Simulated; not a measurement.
MnRh:

```
Rh Mn
1.0
     3.04400    0.00000    0.00000
     0.00000    3.04400    0.00000
     0.00000    0.00000    3.04400
Rh Mn
1 1
Direct
  0.50000 0.50000 0.50000
  0.00000 0.00000 0.00000
```

Base run:

```yaml
Program: an electronic-structure code
Functional: PBEsol
Potentials_or_basis: built-in PAW
Cutoff: "420 eV (not typed: the program's choice for these potentials)"
k_mesh: 7 × 7 × 7
Occupations: fermi-dirac, width 0.05 eV
Spin: collinear spin, ferromagnetic start
Starting_moments: "[0.6, 4.0] μB"
Fixed_moment: 4.6 μB
```

Its results: pressure -6.1 GPa; site moments Rh +0.74; Mn +3.64 μB.

Q: After a change of settings the same cell gave: pressure 91.4 GPa; site moments Rh +2.84; Mn +4.86 μB. Which change was it?
A. fixed moment from 4.6 μB to 5.8 μB; moments at the start from [0.6, 4.0] to [0.76, 5.04]
B. fixed moment from 4.6 μB to 2.3 μB; moments at the start from [0.6, 4.0] to [0.3, 2.0]
C. fixed moment from 4.6 μB to 9.2 μB; moments at the start from [0.6, 4.0] to [1.2, 8.0]
D. fixed moment from 4.6 μB to 3.4 μB; moments at the start from [0.6, 4.0] to [0.44, 2.96]

A: C.

Caveats: the total moment is fixed, so each spin has its own Fermi level; the PAW data sets come from PBE, with cores solved anew for the run's functional, which leaves a small shift of forces and pressure; the thresholds are loose for stress; the pressure on the cell as given is tens of GPa (some runs).

Time and hardware: 8 timed runs behind this (PBEsol single point; inputs of 2 atoms) took 1.4 to 2.5 s of wall time each (median 1.7 s), on 2 threads of Arm Neoverse V2. Launch command: `dft run input.yaml --threads 2 --pin off --max-ram 5632MiB --backend cpu --events-out ev --progress --plain --runs-dir out`. The hosts were shared with other jobs. The program was a development build.
